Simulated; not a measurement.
The cell is the one relaxed in the Materials Project (mp-30496), not relaxed further here; entries there can be hypothetical.

An input for SrCd: DFT, r2SCAN, all-electron PAW with datasets made for the crystal, scalar-relativistic.

```yaml
crystal:
  lattice:
    - [4.03562997, 0.0, 0.0]
    - [0.0, 4.03562997, 0.0]
    - [0.0, 0.0, 4.03562997]
  atoms:
    - { symbol: Sr, position: [0.5, 0.5, 0.5] }
    - { symbol: Cd, position: [0.0, 0.0, 0.0] }
kpoints:
  mp_grid: { grid: [9, 9, 9] }
  band_path:
    path:
      - [0.0, 0.0, 0.0]
      - [0.0, 0.5, 0.0]
      - [0.5, 0.5, 0.0]
      - [0.0, 0.0, 0.0]
      - [0.5, 0.5, 0.5]
      - [0.0, 0.5, 0.0]
      - [0.5, 0.5, 0.5]
      - [0.5, 0.5, 0.0]
    npoints: 8
scf:
  occupations: { method: fermi_dirac, width: 0.05 }
hamiltonian:
  xc: r2scan
  pseudopotentials: { kind: all_electron, datasets: crystal }
output:
  forces: true
  stress: true
  eigenvalues: true
  efg: { contact_densities: true }
```

Set-up and iterations as logged by the program (the results part is left out, to be predicted):

```
hamiltonian.pseudopotentials.datasets: crystal makes datasets for this crystal and solves the spheres of its atoms anew in each pass: cutoff 240.0 eV, the density's 1680.0 eV; for an error of 0.50 meV an atom under PBE, 1.0 meV for the cell; an energy difference from a run of another recipe may be off by several times the error for the cell, under r2SCAN by more, where some 0.1 meV an atom stays at smaller errors; Sr in spheres of 1.376 Å, 10 of its electrons in bands; Cd in spheres of 1.376 Å, 20 of its electrons in bands
band count auto-derived: 22 (N_el = 30.0; filled up to band 15; 19 by the electrons, moments and atoms)
Engine: dft
Pseudopotentials: kind: all_electron
Pseudopotential: Sr, paw, valence charge 10, recommended cutoff 240 eV (normal), Koelling and Harmon's equation, gaussian nucleus
Pseudopotential: Cd, paw, valence charge 20, recommended cutoff 240 eV (normal), Koelling and Harmon's equation, gaussian nucleus
Functional definition: r2SCAN
  parameter k0 = 0.174
  parameter k1 = 0.065
  parameter a1 = 4.9479
  exchange = r2scan_x(k0 = k0, k1 = k1, a1 = a1)
  correlation = r2scan_c
Crystal: 2 atoms, lattice volume = 65.726 Å³
Basis set: ecut = 240 eV, 515 PW (Γ), exchange–correlation on 81×81×81 points (27 copies of the dense FFT grid, shifted against one another)
Bands: 22, of which v1, the nominal top of the filled ones, is band 15 counted from 1 (14 counted from 0)
Symmetry: 48 space group operations
Space group: Pm-3m (ITA 221), of the structure as read, at distance tolerance 4.0e-5 Å
k-points: 35 of 729
Non-local potential: Sr, projectors of the file, l = 0: 2, l = 1: 2, l = 2: 2
Non-local potential: Cd, projectors of the file, l = 0: 2, l = 1: 2, l = 2: 2
PAW form: soft (Blöchl's): semilocal exchange-correlation on the pseudo side does not see the compensation charge
PAW one-centre angular grid: Sr, 302 points (default); XC on its mesh's 1893 points in the sphere
PAW one-centre angular grid: Cd, 590 points (default); XC on its mesh's 1869 points in the sphere
Initial density: superposition of atomic densities (neutral atoms: chi_scale 0, normalization atom)
Initial wavefunctions: pseudopotential atomic-orbital guess
Functional: x = r2scan, c = r2scan; τ floored in thin density (d = 2e-4 eV/Å³)
iter 1 solved again at ethr=8.51e-4 eV; its pass at ethr=1.00e-1 eV (dr2=2.55e-1 eV) is discarded
SCF iter   1: F=—  HF=-238791.035065 eV  |F-HF|=—  |Δ(HF+E_count)|=         —  Δρ=1.69e-2  dr2=2.48e-1  dr2_τ=3.41e-3  ethr=8.51e-4  ⟨swp⟩=2.8  Hψ=4371  notcnv=0
SCF iter   2: F=—  HF=-238791.085852 eV  |F-HF|=—  |Δ(HF+E_count)|=   5.08e-2  Δρ=9.16e-3  dr2=6.69e-2  dr2_τ=5.99e-5  ethr=8.28e-4  ⟨swp⟩=3.1  Hψ=1794  notcnv=0  defer=1
SCF iter   3: F=—  HF=-238791.115860 eV  |F-HF|=—  |Δ(HF+E_count)|=   3.00e-2  Δρ=4.50e-3  dr2=1.86e-2  dr2_τ=3.57e-5  ethr=2.23e-4  ⟨swp⟩=3.2  Hψ=2074  notcnv=0  defer=1
SCF iter   4: F=—  HF=-238791.119027 eV  |F-HF|=—  |Δ(HF+E_count)|=   3.17e-3  Δρ=2.55e-3  dr2=4.14e-3  dr2_τ=1.40e-6  ethr=6.19e-5  ⟨swp⟩=3.0  Hψ=1628  notcnv=0
SCF iter   5: F=—  HF=-238791.133905 eV  |F-HF|=—  |Δ(HF+E_count)|=   1.49e-2  Δρ=9.97e-4  dr2=4.83e-4  dr2_τ=2.93e-5  ethr=1.38e-5  ⟨swp⟩=3.0  Hψ=1800  notcnv=0
SCF iter   6: F=—  HF=-238791.134143 eV  |F-HF|=—  |Δ(HF+E_count)|=   2.38e-4  Δρ=4.14e-4  dr2=1.11e-4  dr2_τ=3.93e-7  ethr=1.61e-6  ⟨swp⟩=3.0  Hψ=1967  notcnv=0
SCF iter   7: F=—  HF=-238791.134246 eV  |F-HF|=—  |Δ(HF+E_count)|=   1.03e-4  Δρ=1.25e-4  dr2=1.41e-5  dr2_τ=8.63e-8  ethr=3.68e-7  ⟨swp⟩=3.0  Hψ=1457  notcnv=0
SCF iter   8: F=—  HF=-238791.134259 eV  |F-HF|=—  |Δ(HF+E_count)|=   1.35e-5  Δρ=5.98e-5  dr2=4.73e-6  dr2_τ=1.10e-8  ethr=4.71e-8  ⟨swp⟩=3.0  Hψ=1413  notcnv=0
SCF iter   9: F=—  HF=-238791.134261 eV  |F-HF|=—  |Δ(HF+E_count)|=   1.92e-6  Δρ=1.87e-5  dr2=6.05e-7  dr2_τ=1.65e-9  ethr=1.58e-8  ⟨swp⟩=3.0  Hψ=1385  notcnv=0
SCF iter  10: F=—  HF=-238791.134261 eV  |F-HF|=—  |Δ(HF+E_count)|=   5.09e-8  Δρ=6.32e-6  dr2=7.99e-8  dr2_τ=1.58e-10  ethr=2.02e-9  ⟨swp⟩=3.0  Hψ=1387  notcnv=0
iter 11 solved again at ethr=2.02e-11 eV; its pass at ethr=2.66e-10 eV (dr2=6.07e-9 eV) is discarded
SCF iter  11: F=-238791.134261 eV  HF=-238791.134261 eV  |F-HF|=8.44e-10  |Δ(HF+E_count)|=   2.42e-8  Δρ=2.69e-6  dr2=6.02e-9  dr2_τ=6.12e-11  ethr=2.02e-11  ⟨swp⟩=2.0  Hψ=2689  notcnv=0
```

**Question.** What pressure will this run report?

**Answer.** 0.08 GPa (positive in compression).

**Question.** Is there a band gap?

**Answer.** none: bands cross the Fermi level, a metal.

The run behind this (2 atoms in its input) took 26 s on one thread (processor not recorded). The program was a development build.
